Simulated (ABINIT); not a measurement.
Runs of ABINIT 10.8.3 (patched build) on CdTe. Symmetry: F-43m, No. 216, cubic system. Conventional cell: a = 6.410 Å, b = 6.410 Å, c = 6.410 Å, α = 90.00°, β = 90.00°, γ = 90.00°. Around Te (site symmetry -43m) lie 4 Cd at 2.78 Å. Cd (site symmetry -43m) is surrounded by 4 Te at 2.78 Å. 

```tsv
task	level	potentials or basis	k mesh	cutoff (eV)	smearing	fine-grid cutoff	stop of the response cycle (tolvrs)	acoustic sum rule (asr)	mesh quality	gap on the mesh (eV)	pressure (GPa)
single point	PBEsol	JTH PAW PBE v2.0	9 × 9 × 9	463	fermi-dirac 0.05 eV	925.187 eV	-	-	not flagged	0.76	-
single point	PBE	JTH PAW PBE v2.0	3 × 3 × 3	463	fermi-dirac 0.05 eV	925.187 eV	-	-	coarse	(a)	-
phonons	PBEsol	PseudoDojo NC SR PBEsol v0.4.1 standard	4 × 4 × 4, with 4 shifts	1279	fixed	-	1e-10	1	not flagged	-	(b)
single point	PBEsol	PseudoDojo NC SR PBEsol v0.4.1 standard	5 × 5 × 5	1279	fermi-dirac 0.05 eV	-	-	-	not flagged	0.75	1.6
single point	LDA	JTH PAW LDA v2.0	6 × 6 × 6	463	fermi-dirac 0.05 eV	925.187 eV	-	-	not flagged	0.61	-
```

Alike in all rows: no spin polarisation; cell as given.

Question: Estimate the missing entries.

Answer: (a) 0.84; (b) 1.5.

Caveats: some runs use coarse meshes; spin-orbit coupling is left out, which moves the levels of the heavy elements (some runs); the PAW data sets were made with another functional, which shifts forces and pressure a little (some runs).

A k mesh can miss the band edges, and the runs leave out spin-orbit coupling on Cd, Te.

The runs don't all hold the same shells in valence.

Wall-clock times: PBE single point (2 atoms), 7.5 s; LDA single point (2 atoms), 12 s; PBEsol single point (2 runs, 2 atoms), 44 to 68 s each; PBEsol phonon run, 74 min. They ran on one thread of Arm Neoverse V1 or Arm Neoverse V2. Each time covers all that its run computed. The hosts were shared with other jobs, which can slow a run.
